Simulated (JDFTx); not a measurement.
# AlP (F-43m) in JDFTx: settings compared, part 2 of 2

JDFTx 1.7.0 (patched build). The steps go on from the part before.

## (5) Band structure, BLYP

Contents of bands.in:

```
lattice \
    0.0000000000     5.1504485527     5.1504485527 \
    5.1504485527     0.0000000000     5.1504485527 \
    5.1504485527     5.1504485527     0.0000000000
coords-type Lattice
ion P      0.7500000000     0.7500000000     0.7500000000 1
ion Al     0.0000000000     0.0000000000     0.0000000000 1

ion-species pseudo/P.upf
ion-species pseudo/Al.upf
elec-cutoff 22 176
elec-ex-corr gga-x-b88 gga-c-lyp
elec-smearing Fermi 0.0018374661
elec-n-bands 9
electronic-minimize nIterations 30 energyDiffThreshold 1e-06
davidson-band-ratio 1.3
forces-output-coords Cartesian
include path.kpoints
symmetries none
fix-electron-density run.$VAR

dump-name bands.$VAR
dump End Ecomponents EigStats BandEigs Kpoints Forces
```

Contents of path.kpoints:

```
kpoint +0.0000000000 +0.0000000000 +0.0000000000 0.020000000000
kpoint +0.0714285714 +0.0000000000 +0.0714285714 0.020000000000
kpoint +0.1428571429 +0.0000000000 +0.1428571429 0.020000000000
kpoint +0.2142857143 +0.0000000000 +0.2142857143 0.020000000000
kpoint +0.2857142857 +0.0000000000 +0.2857142857 0.020000000000
kpoint +0.3571428571 +0.0000000000 +0.3571428571 0.020000000000
kpoint +0.4285714286 +0.0000000000 +0.4285714286 0.020000000000
kpoint +0.5000000000 +0.0000000000 +0.5000000000 0.020000000000
kpoint +0.5000000000 +0.0833333333 +0.5833333333 0.020000000000
kpoint +0.5000000000 +0.1666666667 +0.6666666667 0.020000000000
kpoint +0.5000000000 +0.2500000000 +0.7500000000 0.020000000000
kpoint +0.4375000000 +0.3125000000 +0.7500000000 0.020000000000
kpoint +0.3750000000 +0.3750000000 +0.7500000000 0.020000000000
kpoint +0.3281250000 +0.3281250000 +0.6562500000 0.020000000000
kpoint +0.2812500000 +0.2812500000 +0.5625000000 0.020000000000
kpoint +0.2343750000 +0.2343750000 +0.4687500000 0.020000000000
kpoint +0.1875000000 +0.1875000000 +0.3750000000 0.020000000000
kpoint +0.1406250000 +0.1406250000 +0.2812500000 0.020000000000
kpoint +0.0937500000 +0.0937500000 +0.1875000000 0.020000000000
kpoint +0.0468750000 +0.0468750000 +0.0937500000 0.020000000000
kpoint +0.0000000000 +0.0000000000 +0.0000000000 0.020000000000
kpoint +0.0833333333 +0.0833333333 +0.0833333333 0.020000000000
kpoint +0.1666666667 +0.1666666667 +0.1666666667 0.020000000000
kpoint +0.2500000000 +0.2500000000 +0.2500000000 0.020000000000
kpoint +0.3333333333 +0.3333333333 +0.3333333333 0.020000000000
kpoint +0.4166666667 +0.4166666667 +0.4166666667 0.020000000000
kpoint +0.5000000000 +0.5000000000 +0.5000000000 0.020000000000
kpoint +0.5250000000 +0.4500000000 +0.5250000000 0.020000000000
kpoint +0.5500000000 +0.4000000000 +0.5500000000 0.020000000000
kpoint +0.5750000000 +0.3500000000 +0.5750000000 0.020000000000
kpoint +0.6000000000 +0.3000000000 +0.6000000000 0.020000000000
kpoint +0.6250000000 +0.2500000000 +0.6250000000 0.020000000000
kpoint +0.5625000000 +0.2500000000 +0.6875000000 0.020000000000
kpoint +0.5000000000 +0.2500000000 +0.7500000000 0.020000000000
kpoint +0.5000000000 +0.2916666667 +0.7083333333 0.020000000000
kpoint +0.5000000000 +0.3333333333 +0.6666666667 0.020000000000
kpoint +0.5000000000 +0.3750000000 +0.6250000000 0.020000000000
kpoint +0.5000000000 +0.4166666667 +0.5833333333 0.020000000000
kpoint +0.5000000000 +0.4583333333 +0.5416666667 0.020000000000
kpoint +0.5000000000 +0.5000000000 +0.5000000000 0.020000000000
kpoint +0.4791666667 +0.4791666667 +0.5416666667 0.020000000000
kpoint +0.4583333333 +0.4583333333 +0.5833333333 0.020000000000
kpoint +0.4375000000 +0.4375000000 +0.6250000000 0.020000000000
kpoint +0.4166666667 +0.4166666667 +0.6666666667 0.020000000000
kpoint +0.3958333333 +0.3958333333 +0.7083333333 0.020000000000
kpoint +0.3750000000 +0.3750000000 +0.7500000000 0.020000000000
kpoint +0.6250000000 +0.2500000000 +0.6250000000 0.020000000000
kpoint +0.5833333333 +0.1666666667 +0.5833333333 0.020000000000
kpoint +0.5416666667 +0.0833333333 +0.5416666667 0.020000000000
kpoint +0.5000000000 +0.0000000000 +0.5000000000 0.020000000000
```

Potentials or basis: PseudoDojo-SR-PBE-0.5-standard.

Started as:

```console
jdftx -c 1 -i bands.in -o bands.out
```

The program printed:

```text
*************** JDFTx 1.7.0 (patched build) ***************

Input parsed successfully to the following command list (including defaults):
[... the input with its defaults ...]

---------- Initializing the Grid ----------
R =
[            0      5.15045      5.15045  ]
[      5.15045            0      5.15045  ]
[      5.15045      5.15045            0  ]
unit cell volume = 273.253
G =
[  -0.609965   0.609965   0.609965  ]
[   0.609965  -0.609965   0.609965  ]
[   0.609965   0.609965  -0.609965  ]
Minimum fftbox size, Smin = [  44  44  44  ]
Chosen fftbox size, S = [  48  48  48  ]

---------- Initializing tighter grid for wavefunction operations ----------
R =
[            0      5.15045      5.15045  ]
[      5.15045            0      5.15045  ]
[      5.15045      5.15045            0  ]
unit cell volume = 273.253
G =
[  -0.609965   0.609965   0.609965  ]
[   0.609965  -0.609965   0.609965  ]
[   0.609965   0.609965  -0.609965  ]
Minimum fftbox size, Smin = [  32  32  32  ]
Chosen fftbox size, S = [  32  32  32  ]

---------- Exchange Correlation functional ----------
Initialized LibXC exchange functional 'Becke 88'
Initialized LibXC correlation functional 'Lee, Yang & Parr'

---------- Setting up pseudopotentials ----------
Width of ionic core gaussian charges (only for fluid interactions / plotting) set to 0

Reading pseudopotential file 'pseudo/P.upf':
  'P' pseudopotential, 'PBE' functional
  Generated using ONCVPSP code by D. R. Hamann
  5 valence electrons, 2 orbitals, 6 projectors, 1001 radial grid points, with lMax = 2
    3S    l: 0   occupation:  2.0   eigenvalue: -0.513364
    3P    l: 1   occupation:  3.0   eigenvalue: -0.202372
  Core radius for overlap checks: 1.66 bohrs.

Reading pseudopotential file 'pseudo/Al.upf':
  'Al' pseudopotential, 'PBE' functional
  Generated using ONCVPSP code by D. R. Hamann
  3 valence electrons, 2 orbitals, 6 projectors, 1001 radial grid points, with lMax = 2
    3S    l: 0   occupation:  2.0   eigenvalue: -0.284914
    3P    l: 1   occupation:  1.0   eigenvalue: -0.099668
  Core radius for overlap checks: 1.74 bohrs.

Initialized 2 species with 2 total atoms.

Folded 50 k-points by 1x1x1 to 50 k-points.

---------- Setting up k-points, bands, fillings ----------
No reducable k-points.
Computing the number of bands and number of electrons
Calculating initial fillings.
nElectrons:   8.000000   nBands: 9   nStates: 50

----- Setting up reduced wavefunction bases (one per k-point) -----
average nbasis = 1349.640 , ideal nbasis = 1346.769

---------- Setting up ewald sum ----------
Optimum gaussian width for ewald sums = 2.339245 bohr.
Real space sum over 1331 unit cells with max indices [  5  5  5  ]
Reciprocal space sum over 2197 terms with max indices [  6  6  6  ]

---------- Allocating electronic variables ----------
Reading n from file 'run.n' ... done
Initializing wave functions:  linear combination of atomic orbitals
Note: number of bands (9) exceeds available atomic orbitals (8)

----------- Band structure minimization -------------
Minimization will be done independently for each quantum number.

---- Minimization of quantum number:     0  [ +0.0000000 +0.0000000 +0.0000000 ]  0.040000000 ----
BandDavidson: Iter:   0  Eband: +0.113364773562729
BandDavidson: Iter:   1  Eband: +0.099654349938367  dEband: -1.371042e-02
BandDavidson: Iter:   2  Eband: +0.097744592747409  dEband: -1.909757e-03
BandDavidson: Iter:   3  Eband: +0.097202357876389  dEband: -5.422349e-04
[... 907 lines of inner loops ...]
BandDavidson: Iter:  10  Eband: +0.103385347795257  dEband: -6.798877e-07
BandDavidson: Converged (dEband<1.000000e-06)
BandMinimize: None of the convergence criteria satisfied for 1 of 50 quantum numbers.
	FillingsUpdate:  mu: +0.238008156  nElectrons: 8.000000

Dumping 'bands.eigStats' ...
	eMin: -0.218370 at state 20 ( [ +0.000000 +0.000000 +0.000000 ] spin 0 )
	HOMO: +0.203043 at state 0 ( [ +0.000000 +0.000000 +0.000000 ] spin 0 )
	mu  : +0.238008
	LUMO: +0.270597 at state 49 ( [ +0.500000 +0.000000 +0.500000 ] spin 0 )
	eMax: +0.647054 at state 7 ( [ +0.500000 +0.000000 +0.500000 ] spin 0 )
	HOMO-LUMO gap: +0.067554
	Optical gap  : +0.129426 at state 0 ( [ +0.000000 +0.000000 +0.000000 ] spin 0 )
WARNING: the last solve of the electrons (or of bands or displaced states from it) ended unconverged.
Done!
[note: mu, HOMO and LUMO in a band run belong to the points of the path alone and aren't those of the crystal]
```

Hardware: 1 thread of Arm Neoverse V1, shared host.

What came out:

| Item | Value |
| --- | --- |
| Band gap along the path | 1.84 eV, indirect (least direct gap 3.52 eV) |

Levels at the corners of the path, in eV from the valence-band top:
```csv
point,band 1,band 2,band 3,band 4,band 5,band 6
Γ,-11.47,0.00,0.00,0.00,3.52,4.71
X,-9.16,-5.23,-2.06,-2.06,1.84,2.66
W,-9.12,-4.85,-3.09,-2.72,4.52,6.08
K,-9.19,-4.95,-3.32,-1.69,2.66,5.28
Γ,-11.47,0.00,0.00,0.00,3.52,4.71
L,-9.81,-5.43,-0.75,-0.75,3.00,4.99
U,-9.19,-4.95,-3.32,-1.69,2.66,5.28
W,-9.12,-4.85,-3.09,-2.72,4.52,6.08
L,-9.81,-5.43,-0.75,-0.75,3.00,4.99
K,-9.19,-4.95,-3.32,-1.69,2.66,5.28
U,-9.19,-4.95,-3.32,-1.69,2.66,5.28
X,-9.16,-5.23,-2.06,-2.06,1.84,2.66
```

Caveat: the top bands aren't converged at some points of the path; the potentials were made for another functional, which shifts forces and pressure.

## (6) Single point, GLLB-SC

Contents of AlP.in:

```
lattice Face-Centered Cubic 10.3008971053
coords-type Lattice
ion P      0.7500000000     0.7500000000     0.7500000000 1
ion Al     0.0000000000     0.0000000000     0.0000000000 1

ion-species pseudo/P.upf
ion-species pseudo/Al.upf
elec-cutoff 22 176
elec-ex-corr orb-GLLBsc
kpoint-folding 8 8 8
elec-n-bands 9
electronic-SCF nIterations 100 energyDiffThreshold 1e-09 residualThreshold 1e-05
electronic-minimize nIterations 30 energyDiffThreshold 1e-7
converge-empty-states yes
forces-output-coords Cartesian

dump-name run.$VAR
dump End Ecomponents EigStats BandEigs Kpoints Forces
```

Potentials or basis: PseudoDojo-SR-PBE-0.5-standard.

Started as:

```console
jdftx -c 1 -i AlP.in -o AlP.out
```

It converged, with:

```yaml
Band_gap_on_the_k_mesh_Kohn-Sham_part_alone: 1.88 eV, indirect (least direct gap 3.82 eV)
Loewdin_charges: P -0.47; Al +0.53 e
```

Levels at points of the mesh, in eV from the valence-band top:
| k point | band 1 | band 2 | band 3 | band 4 | band 5 | band 6 |
| --- | --- | --- | --- | --- | --- | --- |
| (0.00, 0.00, 0.00) | -11.42 | 0.00 | 0.00 | 0.00 | 3.82 | 4.95 |
| (0.00, 0.00, 0.50) | -9.79 | -5.32 | -0.72 | -0.72 | 3.27 | 5.13 |
| (0.00, 0.50, 0.50) | -9.16 | -5.05 | -2.02 | -2.02 | 1.88 | 2.81 |

Caveat: the gap lacks the derivative discontinuity; the empty levels aren't tightly converged; a model potential gives levels but no total energy; the potentials were made for another functional, which shifts forces and pressure.

## (7) For comparison

An earlier run on the cell as given: functional PBE; potentials or basis PseudoDojo-SR-PBE-0.5-standard; cutoff 599 eV; density cutoff 2395 eV; k mesh 8 × 8 × 8; occupations fermi-dirac, width 0.05 eV; no spin polarisation.

- Pressure: 2.7 GPa
- Band gap on the k mesh: 1.57 eV, indirect (least direct gap 3.33 eV)
- Loewdin charges: P -0.33; Al +0.39 e

## (8) Comparison with measurements

Step 2. A measured gap of AlP is 2.505 eV (indirect; 4.2 K; a printed reference work, data compilation); the calculated 1.43 eV misses it by -1.08 eV. The value is that of PBEsol, without temperature or zero-point motion. Semilocal functionals fall short of measured gaps as a rule.

Step 3. A measured gap of AlP is 2.505 eV (indirect; 4.2 K; a printed reference work, data compilation); the calculated 1.88 eV misses it by -0.63 eV. The value is that of r2SCAN, without temperature or zero-point motion.

Step 5. Against the measured gap of AlP, 2.505 eV (indirect; 4.2 K; a printed reference work, data compilation), the calculated 1.84 eV is off by -0.67 eV. The value is that of BLYP, without temperature or zero-point motion. Semilocal functionals fall short of measured gaps as a rule.

Step 6. The gap isn't set beside the deposited one, since the derivative discontinuity is missing.
